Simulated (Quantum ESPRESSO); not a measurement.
Crystal: RbH.

```
Rb H
1.0
     0.00000    3.01850    3.01850
     3.01850    0.00000    3.01850
     3.01850    3.01850    0.00000
Rb H
1 1
Direct
  0.00000 0.00000 0.00000
  0.50000 0.50000 0.50000
```

Base run:

```yaml
Program: Quantum ESPRESSO 7.5
Functional: PBE
Potentials_or_basis: PseudoDojo 0.4.1 SR PBE standard
Cutoff: 980 eV
Density_cutoff: 3918 eV
k_mesh: 10 × 10 × 10
Occupations: fermi-dirac, width 0.05 eV
Spin: no spin polarisation
```

Its results: band gap on the k mesh 2.92 eV, direct; pressure 0.1 GPa; electronic dielectric tensor (diagonal) 2.80.

Task: The run is repeated on the same cell with these changes: k mesh from 10 × 10 × 10 to 2 × 2 × 2. What comes out?

Result: Band gap on the k mesh 2.85 eV, direct; pressure 0.5 GPa; electronic dielectric tensor (diagonal) 4.48.

Caveats: some runs use coarse meshes; on a mesh that holds Γ this program's dielectric tensor can be off by some percent beyond the error of the mesh.

A k mesh can miss the band edges.

Timing: of two timed runs behind this (inputs of 2 atoms), the shorter took 17 s of wall time and the longer 3.4 min, on one thread of Arm Neoverse V1. The hosts were shared with other jobs.
